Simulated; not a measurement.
# CaSnO3 (Megawite): relaxation and properties, part 2 of 4

The task, for CaSnO3 (Megawite): find the equilibrium cell and compute bands, density of states and charges.

DFT PBE, scalar-relativistic, plane waves, PAW. The steps go on from the part before.

### Step 3. The relaxation

input.yaml

```yaml
crystal:
  lattice:
    - [5.681, 0.0, 0.0]
    - [0.0, 7.906, 0.0]
    - [0.0, 0.0, 5.532]
  atoms:
    - { symbol: Ca, position: [0.0509, 0.25, 0.9869] }
    - { symbol: Ca, position: [0.9491, 0.75, 0.0131] }
    - { symbol: Ca, position: [0.4491, 0.75, 0.4869] }
    - { symbol: Ca, position: [0.5509, 0.25, 0.5131] }
    - { symbol: Sn, position: [0.5, 0.0, 0.0] }
    - { symbol: Sn, position: [0.5, 0.5, 0.0] }
    - { symbol: Sn, position: [0.0, 0.0, 0.5] }
    - { symbol: Sn, position: [0.0, 0.5, 0.5] }
    - { symbol: O, position: [0.4615, 0.25, 0.0994] }
    - { symbol: O, position: [0.5385, 0.75, 0.9006] }
    - { symbol: O, position: [0.0385, 0.75, 0.5994] }
    - { symbol: O, position: [0.9615, 0.25, 0.4006] }
    - { symbol: O, position: [0.2981, 0.0514, 0.6992] }
    - { symbol: O, position: [0.7019, 0.5514, 0.3008] }
    - { symbol: O, position: [0.2019, 0.9486, 0.1992] }
    - { symbol: O, position: [0.7981, 0.4486, 0.8008] }
    - { symbol: O, position: [0.7019, 0.9486, 0.3008] }
    - { symbol: O, position: [0.2981, 0.4486, 0.6992] }
    - { symbol: O, position: [0.7981, 0.0514, 0.8008] }
    - { symbol: O, position: [0.2019, 0.5514, 0.1992] }
basis:
  ecutwfc: 420
kpoints:
  mp_grid: { grid: [4, 4, 4] }
hamiltonian:
  xc: pbe
scf:
  occupations: { method: gaussian, width: 0.02 }
output:
  forces: true
  stress: true
  eigenvalues: true
relax:
  adjacent_minimum: "off"
  f_tol: 0.005
  max_steps: 80
  cell: { stress_tol: 0.05 }
```

The run is started by

```
dft run input.yaml --threads 8 --pin off --max-ram 22528MiB --backend cpu --events-out ev --progress --plain --runs-dir out
```

What it wrote:

```text
Warning: RAYON_NUM_THREADS=8 ignored (pool sized by the plan → 8); use --threads N
Engine: dft, aarch64-unknown-linux-gnu
Pseudopotentials: kind: paw
Pseudopotential: Ca, paw, valence charge 10, recommended cutoff 420 eV (normal), Ca.paw
Pseudopotential: Sn, paw, valence charge 14, recommended cutoff 420 eV (normal), Sn.paw
Pseudopotential: O, paw, valence charge 6, recommended cutoff 420 eV (normal), O.paw
Functional definition: PBE
  parameter kappa = 0.804
  parameter beta = 0.06672455060314922
  exchange = pbe_x(kappa = kappa, mu = beta*pi^2/3)
  correlation = pbe_c(beta = beta)
Crystal: 20 atoms, lattice volume = 248.464 Å³
Basis set: ecut = 420 eV, 4871 PW (Γ), exchange–correlation on 80×108×80 points (8 copies of the dense FFT grid, shifted against one another)
Bands: 104, of which v1, the nominal top of the filled ones, is band 84 counted from 1 (83 counted from 0)
Symmetry: 8 space group operations
Space group: Pnma (ITA 62), of the structure as read, at distance tolerance 6.3e-5 Å
k-points: 27 of 64
Non-local potential: Ca, projectors of the file, l = 0: 3, l = 1: 2, l = 2: 2
Non-local potential: Sn, projectors of the file, l = 0: 2, l = 1: 2, l = 2: 2, l = 3: 2
Non-local potential: O, projectors of the file, l = 0: 2, l = 1: 2, l = 2: 1
PAW form: soft (Blöchl's): semilocal exchange-correlation on the pseudo side does not see the compensation charge
PAW one-centre angular grid: Ca, 110 points (default); XC on 64 Gauss nodes
PAW one-centre angular grid: Sn, 590 points (default); XC on 64 Gauss nodes
PAW one-centre angular grid: O, 110 points (default); XC on 64 Gauss nodes
Initial density: superposition of atomic densities (neutral atoms: chi_scale 0, normalization atom), corrected by the library's trained network
Initial wavefunctions: pseudopotential atomic-orbital guess
Functional: x = pbe(κ = 0.804, μ = 0.2195149727645171), c = pbe(β = 0.06672455060314922)
SCF iter   1: F=—  HF=-38188.189263 eV  |F-HF|=—  |Δ(HF+E_count)|=         —  Δρ=1.17e-3  dr2=1.43e-3  ethr=1.77e-3  ⟨swp⟩=8.1  Hψ=13151  notcnv=0  defer=63
preconditioner: auto → Resta (q_TF=auto, 2.556 Å⁻¹)  ε∞=3.7  [insulator: Δε(μ)=2.638 eV  Ē_g=18.209 eV  σ=0.020 eV  W_gap=1.00  n_scr=66 (ndim 8)  ℏωp=29.8 eV  f_vac=0.004  D(μ)=0.00/eV (n_scr^D=0)  ε∞_Penn≈3.7]
SCF iter   2: F=—  HF=-38188.193603 eV  |F-HF|=—  |Δ(HF+E_count)|=   4.34e-3  Δρ=6.33e-4  dr2=4.64e-4  ethr=8.49e-7  ⟨swp⟩=3.0  Hψ=6583  notcnv=0  defer=361
SCF iter   3: F=—  HF=-38188.194357 eV  |F-HF|=—  |Δ(HF+E_count)|=   7.53e-4  Δρ=2.35e-4  dr2=8.79e-5  ethr=2.76e-7  ⟨swp⟩=3.0  Hψ=4674  notcnv=0  defer=361
SCF iter   4: F=—  HF=-38188.194280 eV  |F-HF|=—  |Δ(HF+E_count)|=   7.71e-5  Δρ=5.29e-5  dr2=5.04e-6  ethr=5.23e-8  ⟨swp⟩=2.0  Hψ=3949  notcnv=0  defer=361
SCF iter   5: F=—  HF=-38188.194282 eV  |F-HF|=—  |Δ(HF+E_count)|=   1.94e-6  Δρ=2.05e-5  dr2=9.14e-7  ethr=3.00e-9  ⟨swp⟩=2.0  Hψ=4566  notcnv=0  defer=361
SCF iter   6: F=—  HF=-38188.194282 eV  |F-HF|=—  |Δ(HF+E_count)|=   5.03e-7  Δρ=1.08e-5  dr2=2.59e-7  ethr=5.44e-10  ⟨swp⟩=2.0  Hψ=3596  notcnv=0  defer=361
SCF iter   7: F=—  HF=-38188.194282 eV  |F-HF|=—  |Δ(HF+E_count)|=   5.39e-8  Δρ=7.49e-6  dr2=1.25e-7  ethr=5.95e-11  ⟨swp⟩=12.8  Hψ=15224  notcnv=0
SCF iter   8: F=-38188.194282 eV  HF=-38188.194282 eV  |F-HF|=2.11e-10  |Δ(HF+E_count)|=   9.26e-9  Δρ=1.51e-6  dr2=5.58e-9  ethr=5.95e-11  ⟨swp⟩=4.4  Hψ=8304  notcnv=0
SCF 1 converged in 8 iterations: F = -38188.194282 eV  dr2 = 5.58e-9
relax step   1: F+E_penalty+E_count = -38188.19428217 eV  Δ(F+E_penalty+E_count) = +0.000e0 eV  max|allowed force component| = 2.593e-1 eV/Å  Δτ_max = 0.0000 Å  P = +5.472 GPa  Ω = 248.464 Å³  (8 SCF iters, dr2 threshold 1.00e-7 eV, accepted)
[... from here on, the SCF cycles and remarks between the steps are left out ...]
relax step   2: F+E_penalty+E_count = -38188.33905391 eV  Δ(F+E_penalty+E_count) = -1.448e-1 eV  max|allowed force component| = 1.535e-1 eV/Å  Δτ_max = 0.0273 Å  P = -0.063 GPa  Ω = 256.240 Å³  energy of the carried Pulay correction = -3.279e-2 eV  (7 SCF iters, dr2 threshold 2.00e-6 eV, accepted)
relax step   3: F+E_penalty+E_count = -38188.35005193 eV  Δ(F+E_penalty+E_count) = -1.100e-2 eV  max|allowed force component| = 7.481e-2 eV/Å  Δτ_max = 0.0298 Å  P = -0.319 GPa  Ω = 256.307 Å³  energy of the carried Pulay correction = -3.306e-2 eV  (6 SCF iters, dr2 threshold 1.47e-6 eV, accepted)
relax step   4: F+E_penalty+E_count = -38188.35798113 eV  Δ(F+E_penalty+E_count) = -7.929e-3 eV  max|allowed force component| = 1.852e-2 eV/Å  Δτ_max = 0.0147 Å  P = +0.057 GPa  Ω = 255.616 Å³  energy of the carried Pulay correction = -3.019e-2 eV  (6 SCF iters, dr2 threshold 4.49e-7 eV, accepted)
relax step   5: F+E_penalty+E_count = -38188.35782248 eV  Δ(F+E_penalty+E_count) = +1.587e-4 eV  max|allowed force component| = 6.992e-3 eV/Å  Δτ_max = 0.0065 Å  P = +0.007 GPa  Ω = 255.706 Å³  energy of the carried Pulay correction = -3.057e-2 eV  (6 SCF iters, dr2 threshold 2.14e-8 eV, accepted)
relax step   6: F+E_penalty+E_count = -38188.35786253 eV  Δ(F+E_penalty+E_count) = -4.005e-5 eV  max|allowed force component| = 1.837e-3 eV/Å  Δτ_max = 0.0025 Å  P = +0.001 GPa  Ω = 255.719 Å³  energy of the carried Pulay correction = -3.062e-2 eV  (7 SCF iters, dr2 threshold 3.06e-9 eV, accepted)
relax step   7: F+E_penalty+E_count = -38188.39476344 eV  Δ(F+E_penalty+E_count) = -3.690e-2 eV  max|allowed force component| = 1.745e-3 eV/Å  Δτ_max = 0.0000 Å  P = +0.222 GPa  Ω = 255.719 Å³  stress off target by 2.48e-1 GPa  SCF on the basis re-selected at this cell (its energy is not comparable with the rows above)  (7 SCF iters)
relax step   8: F+E_penalty+E_count = -38188.39352990 eV  Δ(F+E_penalty+E_count) = +1.234e-3 eV  max|allowed force component| = 7.810e-4 eV/Å  Δτ_max = 0.0006 Å  P = +0.015 GPa  Ω = 256.079 Å³  energy of the carried Pulay correction = -1.502e-3 eV  (5 SCF iters, dr2 threshold 1.54e-7 eV, accepted)
relax step   9: F+E_penalty+E_count = -38188.39502026 eV  Δ(F+E_penalty+E_count) = -1.490e-3 eV  max|allowed force component| = 7.569e-4 eV/Å  Δτ_max = 0.0000 Å  P = +0.019 GPa  Ω = 256.079 Å³  stress off target by 2.31e-2 GPa  SCF on the basis re-selected at this cell (its energy is not comparable with the rows above)  (6 SCF iters)
basis re-selected at this cell: Δ(F+E_penalty+E_count) = -1.490e-3 eV, ΔP = +0.004 GPa vs the last step (what re-selecting the basis moved, of the pressure what is left beyond the Pulay correction that the steps carried, after the strain that the cell walked since its last selection, with what the two solves' SCF thresholds leave and, on support functions, any second-order correction that the steps lacked; it is no measure of the basis error at this ecutwfc). This SCF's stress stands 2.31e-2 GPa from its target on what of the cell is left free (relax.cell.stress_tol is 5.00e-2 GPa) and its largest allowed force component is 7.57e-4 eV/Å (relax.f_tol is 5.00e-3 eV/Å): within both
SCF converged after 6 iterations
Free energy (F): -38188.395020 eV
Harris-Foulkes:  -38188.395020 eV  (|F-HF|=4.37e-11)
Internal energy: -38188.395020 eV  (E = F + TS)
E sigma→0 (E₀):  -38188.395020 eV
Fermi energy:    9.427011 eV
--- Per-component energies (eV) ---
  E_band       = -657.951385
  E_kinetic    = 3978.757237
  E_local      = -9316.683659  (includes V_loc(G=0)·N_el)
  E_nonlocal   = 712.407377
  E_hartree    = 4171.262427
  E_xc         = -2960.897597
  E_vxc        = -2198.283235  (∫ρ·V_xc dr)
  E_paw        = -21920.470039  (= ΣΔE_a)
  E_vpaw       = -2176.703473  (= ΣTr[D̂ρ^β])
  E_aug_tail   = 0.029355  (compensation charges beyond the density's cutoff)
  E_ewald      = -12852.800121
  E_smearing   = -0.000000  (= −TS)
  E_closure    = 0.000000  (closes the sum)
  Σ components = -38188.395020   (vs F -38188.395020, Δ=0.00e0)
--- Forces (eV/Å), atoms counted from 1 ---
  atom   1  Ca     0.00074707    -0.00000000     0.00073993
  atom   2  Ca    -0.00074707     0.00000000    -0.00073993
  atom   3  Ca    -0.00074707     0.00000000     0.00073993
  atom   4  Ca     0.00074707    -0.00000000    -0.00073993
  atom   5  Sn    -0.00000000     0.00000000    -0.00000000
  atom   6  Sn    -0.00000000     0.00000000    -0.00000000
  atom   7  Sn     0.00000000     0.00000000    -0.00000000
  atom   8  Sn     0.00000000    -0.00000000     0.00000000
  atom   9  O      0.00001510    -0.00000000     0.00075686
  atom  10  O     -0.00001510     0.00000000    -0.00075686
  atom  11  O     -0.00001510     0.00000000     0.00075686
  atom  12  O      0.00001510    -0.00000000    -0.00075686
  atom  13  O      0.00034264    -0.00016884     0.00032017
  atom  14  O     -0.00034264    -0.00016884    -0.00032017
  atom  15  O     -0.00034264     0.00016884     0.00032017
  atom  16  O      0.00034264     0.00016884    -0.00032017
  atom  17  O     -0.00034264     0.00016884    -0.00032017
  atom  18  O      0.00034264     0.00016884     0.00032017
  atom  19  O      0.00034264    -0.00016884    -0.00032017
  atom  20  O     -0.00034264    -0.00016884     0.00032017
  max |Σ_I F_I| component: 8.13e-19 eV/Å
--- Stress (GPa, compression-positive) ---
        0.016135      -0.000000      -0.000000
       -0.000000       0.023057       0.000000
       -0.000000       0.000000       0.017523
  P = ⅓ Tr σ = 0.0189 GPa (0.189 kbar)
--- Band table (eV; the first three rows and the last of 27) ---
  k-point 0: bands = ["-29.2327", "-29.2281", "-29.2207", "-29.2168", "-11.9142", "-11.8999", "-11.8690", "-11.7523", "-11.6234", "-11.3353", "-11.3318", "-11.3291", "-11.2076", "-11.2047", "-11.2031", "-11.1804", "-11.1751", "-11.1634", "-11.1595", "-11.1563", "-11.1483", "-11.1349", "-11.1306", "-11.1279", "-10.6175", "-10.6042", "-10.5625", "-10.3775", "-10.3730", "-10.3511", "-10.3258", "-10.3236", "-10.2822", "-10.2808", "-10.2514", "-10.2370", "-9.0894", "-7.9044", "-7.7771", "-7.7304", "-7.6532", "-7.6489", "-7.4828", "-7.4140", "-7.1970", "-6.2463", "-6.2042", "-6.1618", "0.4762", "1.9825", "3.7176", "3.8873", "4.1927", "4.2423", "4.2629", "4.4980", "4.8850", "5.6087", "6.0676", "6.1601", "6.2101", "6.2493", "6.3046", "6.6237", "6.8967", "7.0417", "7.3352", "7.4388", "7.4640", "7.5533", "7.5679", "7.6045", "7.6051", "7.6229", "7.7980", "7.8306", "7.8478", "7.9177", "7.9590", "7.9838", "8.0338", "8.0763", "8.1277", "8.1383", "10.6039", "13.0011", "14.6007", "14.6883", "14.7732", "14.7961", "15.1159", "15.3004", "15.5888", "15.9027", "15.9397", "15.9689", "16.1877", "16.1967", "16.2333", "16.4946", "16.5123", "16.6191", "16.6663", "16.7763"]
[... 3 lines left out ...]
--- Relaxed structure (7 steps of the walk, 7 accepted, 2 SCFs on fresh bases) ---
  F+E_penalty+E_count = -38188.39502026 eV   max|allowed force component| = 7.569e-4 eV/Å   (the final SCF, on the basis selected at the relaxed cell)
  cell:  # Å, volume = 256.0786 Å³
    - [5.7485022354487825, 0.0, 0.0]
    - [0.0, 7.991222002123588, 0.0]
    - [0.0, 0.0, 5.57449358698855]
  atoms:
    - { symbol: Ca, position: [0.053568001312837295, 0.24999999999999994, 0.9855461275020961] }
    - { symbol: Ca, position: [0.9464319986871625, 0.7499999999999999, 0.014453872497903945] }
    - { symbol: Ca, position: [0.4464319986871627, 0.7499999999999999, 0.485546127502096] }
    - { symbol: Ca, position: [0.5535680013128371, 0.24999999999999994, 0.514453872497904] }
    - { symbol: Sn, position: [0.49999999999999994, 2.3313226577603815e-20, 0.0] }
    - { symbol: Sn, position: [0.49999999999999994, 0.4999999999999999, 0.0] }
    - { symbol: Sn, position: [3.4352471580248196e-20, 2.3313226577603815e-20, 0.49999999999999994] }
    - { symbol: Sn, position: [3.4352471580248335e-20, 0.4999999999999999, 0.49999999999999994] }
    - { symbol: O, position: [0.45763494037206365, 0.24999999999999994, 0.10737233128800165] }
    - { symbol: O, position: [0.5423650596279362, 0.7499999999999999, 0.8926276687119984] }
    - { symbol: O, position: [0.042365059627936304, 0.7499999999999999, 0.6073723312880018] }
    - { symbol: O, position: [0.9576349403720638, 0.24999999999999994, 0.3926276687119982] }
    - { symbol: O, position: [0.29949736904826907, 0.056450049652777654, 0.6968881189259031] }
    - { symbol: O, position: [0.7005026309517308, 0.5564500496527777, 0.3031118810740969] }
    - { symbol: O, position: [0.20050263095173088, 0.9435499503472222, 0.19688811892590305] }
    - { symbol: O, position: [0.7994973690482691, 0.4435499503472223, 0.8031118810740967] }
    - { symbol: O, position: [0.7005026309517308, 0.9435499503472222, 0.3031118810740969] }
    - { symbol: O, position: [0.29949736904826907, 0.4435499503472223, 0.6968881189259031] }
    - { symbol: O, position: [0.7994973690482691, 0.056450049652777654, 0.8031118810740967] }
    - { symbol: O, position: [0.20050263095173088, 0.5564500496527777, 0.19688811892590305] }
```

It took 64 s on 8 threads of Arm Neoverse V2, shared host; peak memory 1.7 GiB.

Relaxation path:

```csv
step,E - E(step 1) (eV/cell),largest force component (eV/Å),pressure (GPa),volume (Å³)
1,0.0000,0.2593,5.47,248.46
2,-0.1448,0.1535,-0.06,256.24
3,-0.1558,0.0748,-0.32,256.31
4,-0.1637,0.0185,0.06,255.62
5,-0.1635,0.0070,0.01,255.71
6,-0.1636,0.0018,0.00,255.72
7,-0.2005,0.0017,0.22,255.72
8,-0.1992,0.0008,0.01,256.08
9,-0.2007,0.0008,0.02,256.08
```

Step 1 is the start. Steps 7, 9 each repeat the geometry before them on a plane-wave basis chosen anew, so the energy can jump there without any move.

|  | before | after | change |
| --- | --- | --- | --- |
| a (Å) | 5.681 | 5.749 | +1.2 % |
| b (Å) | 7.906 | 7.991 | +1.1 % |
| c (Å) | 5.532 | 5.574 | +0.8 % |
| volume (Å³/atom) | 12.42 | 12.80 | +3.1 % |
| shortest distance (Å) | 2.061 | 2.091 | +1.5 % |
| space group (0.01 Å) | Pnma | Pnma | same |

The run keeps the 8 symmetry operations of the start, so it could not have lowered the symmetry.

(Part 2 of 4 ends here.)
